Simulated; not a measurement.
## NbIr (P4/mmm): several responses side by side

The conventional cell has a = 2.840 Å, b = 2.840 Å, c = 3.858 Å, α = 90.00°, β = 90.00°, γ = 90.00°. Nb (atom 1) is surrounded by 8 Ir at 2.78 Å and 4 Nb at 2.84 Å. Around Ir (atom 2) lie 8 Nb at 2.78 Å and 4 Ir at 2.84 Å.

The program runs use the cell relaxed by PAW under their functional.

Problem. What do its conduction electrons give? (PBEsol, all-electron LAPW, scalar-relativistic; a = 2.840, c = 3.858 Å; k mesh 14×14×10, fine mesh 20×20×16, Fermi-Dirac smearing of 0.080 eV, basis error target 1 meV/atom)

Solution. Fermi-surface sums: N(E_F) = 0.78 states/eV/atom, ħω_p (r.m.s. of x, y, z) = 8.0 eV, Fermi speed = 0.66×10⁶ m/s.

Problem. How stiff is it? (PBEsol, PAW on the program's default frozen-core files (fitted under PBE), scalar-relativistic; a = 2.840, c = 3.859 Å; k mesh 16×16×12, strains of ±0.005, Fermi-Dirac smearing of 0.100 eV, cutoff 420 eV)

Solution. Elastic moduli (Hill averages, relaxed ions; θ_D from sound speeds over directions): B = 281 GPa, G = 116 GPa, C11 = 465 GPa, C33 = 461 GPa, C44 = 149 GPa, ν = 0.319, θ_D = 366 K.

Problem. How does it vibrate? (PBEsol, PAW on the program's default frozen-core files (fitted under PBE), scalar-relativistic; a = 2.840, c = 3.858 Å; k mesh 14×14×10, Fermi-Dirac smearing of 0.080 eV, cutoff 420 eV; q mesh 2×2×2)

Solution. Harmonic phonons by finite displacements (negative means unstable): highest mode = 275 cm⁻¹, lowest at X = 113 cm⁻¹, lowest at M = 106 cm⁻¹, lowest at Z = 90.6 cm⁻¹, lowest at R = 85.2 cm⁻¹, lowest at A = 132 cm⁻¹, lowest optical at Γ = 150 cm⁻¹, highest at Γ = 208 cm⁻¹.

Caveats: no spin-orbit coupling on heavy atoms; these sums move with the mesh, by several per cent and more for small sheets (Fermi surface); frozen-core PAW files fitted under PBE, their cores solved anew for the functional of the run (moduli, phonons); responses of metals move with mesh and smearing (moduli, phonons); the softest shear constant rests on one k mesh, and a soft shear can herald a distortion on cooling (moduli); elastic stability says nothing of phonons or of other phases (moduli).

Wall-clock times, where recorded: PBEsol elastic-constant run (2 atoms), 2.3 min on one thread of Intel Xeon Platinum 8559C (Emerald Rapids); PBEsol phonon run, 5.4 min on 2 threads of AMD EPYC 7R43 (Zen 3); PBEsol band structure (2 atoms), 11 min on one thread of Intel Xeon Platinum 8488C (Sapphire Rapids). Launch command of the longest: `dft run input.yaml --threads 1 --pin off --max-ram 3072MiB --backend cpu --events-out ev --progress --plain --runs-dir out`. This isn't a like-for-like benchmark. The hosts were shared, and the program was a development build.
